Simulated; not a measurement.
## AlAs: a jump of Li

Theory: DFT PBE, scalar-relativistic, plane waves, PAW. (420 eV cutoff, 2×3×3 k-mesh, shifted by half a step, Gaussian smearing of 0.02 eV, no spin polarisation)

In a supercell of 12 host sites, interstitial Li hops to an equivalent place, moving 3.32 Å between the relaxed ends. Climbing-image nudged elastic band at fixed cell with images 0 (start) to 6 (end), the path measured over all atoms, converged to 0.05 eV/Å; the order of the saddle wasn't checked, and the small cell leaves errors of about a tenth of an eV.

A cell with an odd number of electrons and no spin polarisation is a metal by construction and may be lower with spin.

Command:

```bash
dft run input.yaml --threads 4 --pin off --max-ram 10240MiB --backend cpu --events-out ev --progress --plain --runs-dir out
```

Input:

```yaml
crystal:
  lattice:
    - [0.0, 0.0, 6.6411715153]
    - [6.0624807897, -3.5001749159, 0.0]
    - [0.0, 7.0003498318, 0.0]
  atoms:
    - { symbol: Al, position: [-0.0042151893, 2.22018e-05, 0.351476436] }
    - { symbol: Al, position: [-0.0042209807, 0.64857317, 0.6484528679] }
    - { symbol: Al, position: [-0.0040770851, 0.3514519774, 1.0000500225] }
    - { symbol: Al, position: [0.503328501, 0.3281337639, 0.3281011355] }
    - { symbol: Al, position: [0.5033536569, -3.55566e-05, 0.6718523387] }
    - { symbol: Al, position: [0.5035243933, 0.6719177856, 1.0000260514] }
    - { symbol: As, position: [0.3742132024, -2.22018e-05, 0.3370480657] }
    - { symbol: As, position: [0.3742117763, 0.6629195116, 0.6629568945] }
    - { symbol: As, position: [0.3743176261, 0.3371164168, 0.9999739486] }
    - { symbol: As, position: [0.8762921332, 0.3196603426, 0.3196381908] }
    - { symbol: As, position: [0.8763201626, 5.72468e-05, 0.6803704272] }
    - { symbol: As, position: [0.8765056487, 0.68034413, 0.9999727085] }
    - { symbol: Li, position: [0.1925311398, -1.9283e-05, -8.4788e-06] }
basis:
  ecutwfc: 420
  xc_grid: 2
kpoints:
  mp_grid: { grid: [2, 3, 3], shift: [0.5, 0.0, 0.0] }
hamiltonian:
  xc: pbe
scf:
  occupations: { method: gaussian, width: 0.02 }
output:
  forces: true
neb:
  images: 5
  f_tol: 0.05
  max_iterations: 70
  order_check: false
  final_atoms:
    - { symbol: Al, position: [0.003328501, 3.26284e-05, 0.3281337639] }
    - { symbol: Al, position: [0.0035243933, 0.6718917343, 0.6719177856] }
    - { symbol: Al, position: [0.0033536569, 0.3281121047, 0.9999644434] }
    - { symbol: Al, position: [0.4959229149, 0.351401955, 0.3514519774] }
    - { symbol: Al, position: [0.4957790193, 0.0001203021, 0.64857317] }
    - { symbol: Al, position: [0.4957848107, 0.6485457658, 1.0000222018] }
    - { symbol: As, position: [0.3762921332, 2.21518e-05, 0.3196603426] }
    - { symbol: As, position: [0.3765056487, 0.6803714215, 0.68034413] }
    - { symbol: As, position: [0.3763201626, 0.3196868196, 1.0000572468] }
    - { symbol: As, position: [0.8743176261, 0.3371424682, 0.3371164168] }
    - { symbol: As, position: [0.8742117763, -3.7383e-05, 0.6629195116] }
    - { symbol: As, position: [0.8742132024, 0.6629297325, 0.9999777982] }
    - { symbol: Li, position: [-0.3074688602, -1.08043e-05, -1.9283e-05] }
```

Course of the band:

```csv
iteration,largest band force (eV/Å),climbing image,energies over image 0 (eV)
1,1.001,none,0.000 0.179 0.582 0.813 0.583 0.163 0.000
2,0.337,3,0.000 0.126 0.430 0.605 0.412 0.109 0.000
3,0.096,3,0.000 0.124 0.412 0.581 0.404 0.108 0.000
4,0.128,3,0.000 0.127 0.417 0.578 0.400 0.106 0.000
5,0.015,3,0.000 0.126 0.411 0.578 0.401 0.106 0.000
```

Final band:

```
image path (Å) E − E(0) (eV) Li x (Å) Li y (Å) Li z (Å) force on Li (eV/Å)
    0      0.00          0.000     0.000     0.000     1.279                0.03
    1      0.56          0.126     0.000     0.000     0.714                0.40
    2      1.11          0.411     0.000     0.000     0.151                0.48
    3      1.67          0.578     0.000     0.000    -0.411                0.00
    4      2.22          0.401     0.000     0.000    -0.961                0.54
    5      2.76          0.106     0.000     0.000    -1.508                0.38
    6      3.31          0.000     0.000     0.000    -2.042                0.03
```

Barrier 0.58 eV. Time: 2.1 min on 4 threads of Intel(R) Xeon(R) 6975P-C (Granite Rapids), on a shared host, peak memory 1.5 GiB.